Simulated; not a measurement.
BaO2:

```
CELL_PARAMETERS angstrom
-1.90080 1.90080 3.38930
1.90080 -1.90080 3.38930
1.90080 1.90080 -3.38930
ATOMIC_POSITIONS crystal
Ba 0.00000 0.00000 0.00000
O 0.60930 0.60930 0.00000
O 0.39070 0.39070 0.00000
```

Program: an electronic-structure code. Alike in all runs: potentials or basis built-in PAW; cell as given; cutoff (eV) 420. Hardware: 2 threads of Arm Neoverse V2, on a shared host.

Task: Order these runs on this cell by their wall time, lowest first.
A. task density of states; level LDA; spin SOC, no magnetisation; k mesh 7 × 7 × 7; smearing gaussian 0.05 eV; mesh quality not flagged
B. task single point; level LDA; spin off; k mesh 10 × 10 × 10; smearing gaussian 0.02 eV; mesh quality not flagged
C. task band structure; level HSE06; spin off; k mesh 5 × 5 × 5; smearing fermi-dirac 0.05 eV; points for each segment of the path 4; mesh quality coarse

Result: B (2.4 s), A (17 s), C (200 s).

Caveats: some runs use coarse meshes; spin-orbit coupling is left out, which moves the levels of the heavy elements (some runs); the k mesh misses the band edges, so the gap on the mesh is wider than the one along the path (some runs); odd divisions of the mesh miss points on the zone boundary, where band edges often lie, so the gap on the mesh can be too wide (some runs).
